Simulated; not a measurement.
**Hf3N2 (R-3m): zero-pressure volume and bulk modulus with BLYP**

The task here is to estimate one member of a computed series from the others.

Program: an electronic-structure code. Level of theory: DFT BLYP, scalar-relativistic, plane waves, PAW. These are calculated values, not measurements.

2 further runs of the same task are left out: 1 that didn't finish, 1 set aside as unsound or not needed. Runs told in other sessions of the task aren't counted.

### The starting structure

The structure is trigonal, space group R-3m (No. 166). The conventional cell has a = 3.204 Å, b = 3.204 Å, c = 23.187 Å, α = 90.00°, β = 90.00°, γ = 120.00°. Hf (site symmetry 3m) has 3 N at 2.28 Å in its first shell of neighbours. Hf (site symmetry -3m) is surrounded by 6 N at 2.25 Å. N (site symmetry 3m) is surrounded by 6 Hf at 2.25 to 2.28 Å.

Structure file:

```xyz
5
Lattice="1.6021 0.9250 7.7290 -1.6021 0.9250 7.7290 0.0000 -1.8499 7.7290" Properties=species:S:1:pos:R:3 pbc="T T T"
Hf    0.0000    0.0000   18.0731
Hf    0.0000    0.0000    5.1140
Hf    0.0000    0.0000    0.0000
N     0.0000    0.0000   14.1735
N     0.0000    0.0000    9.0136
```

At PBE, an earlier run found 4.75 GPa for this cell of 13.744 Å³/atom (8×8×8 mesh), a metal on this mesh. The cell is compressed at this level.

The first run:

File input.yaml:

```yaml
crystal:
  lattice:
    - [1.6020929848, 0.924968816, 7.7290468162]
    - [-1.6020929848, 0.924968816, 7.7290468162]
    - [0.0, -1.8499376321, 7.7290468162]
  atoms:
    - { symbol: Hf, position: [0.7794451489, 0.7794451489, 0.7794451489] }
    - { symbol: Hf, position: [0.2205548511, 0.2205548511, 0.2205548511] }
    - { symbol: Hf, position: [0.0, 0.0, 0.0] }
    - { symbol: "N", position: [0.6112659349, 0.6112659349, 0.6112659349] }
    - { symbol: "N", position: [0.3887340651, 0.3887340651, 0.3887340651] }
basis:
  ecutwfc: 420
  ecutrho_ratio: 4
kpoints:
  mp_grid: { grid: [8, 8, 8] }
hamiltonian:
  xc: blyp
scf:
  occupations: { method: gaussian, width: 0.05 }
output:
  forces: true
  stress: true
  eigenvalues: true
relax:
  f_tol: 0.02
  max_steps: 40
  cell: { stress_tol: 0.2, fix: [volume] }
```

The run is started by

```sh
$ dft run input.yaml --threads 4 --pin off --max-ram 8192MiB --backend cpu --events-out ev --progress --plain --runs-dir out
```

Among the steps run: At the given cell; Stepping to 14.775 Å³/atom; Stepping to 14.471 Å³/atom; Volume × 0.98 of the new zero; Volume × 1.02 of the new zero; Volume × 0.96 of the new zero; Volume × 1.04 of the new zero.

One table of the session follows, with a row left open; its other results are not shown here.

It belongs to the step «Energy and pressure against volume». 

| volume (Å³/atom) | energy (meV/atom) | pressure (GPa) |
| --- | --- | --- |
| 13.892 | 15.26 | 8.72 |
| 14.182 | ? | ? |
| 14.471 | 0.00 | 0.04 |
| 14.761 | 3.35 | -3.68 |
| 15.050 | 13.06 | -7.03 |

Estimate the missing values for volume (Å³/atom) = 14.182.

Worked estimate for «energy (meV/atom)». A straight line through the neighbours (13.892, 15.26) and (14.471, 0.00) gives 15.26 + (0.00 − 15.26) × (14.182 − 13.892) / (14.471 − 13.892) = 7.62; a parabola fitted to 3 rows on both sides gives 3.96.

As computed: energy (meV/atom): 3.72; pressure (GPa): 4.15. In «energy (meV/atom)» the line misses by +3.90 and the parabola by +0.24.

To keep in mind: Warnings in the runs' records: bands unlocked at the loops exit, forces off the residual converged image, eigensolver not converged.

Wall times with 5 atoms in the input, where recorded: BLYP fixed-volume relaxation (7 runs), 27 to 32 s each; PBE fixed-volume relaxation, 29 s. They ran on 4 threads of Arm Neoverse V1. This isn't a like-for-like benchmark. The hosts were shared, and the program was a development build.
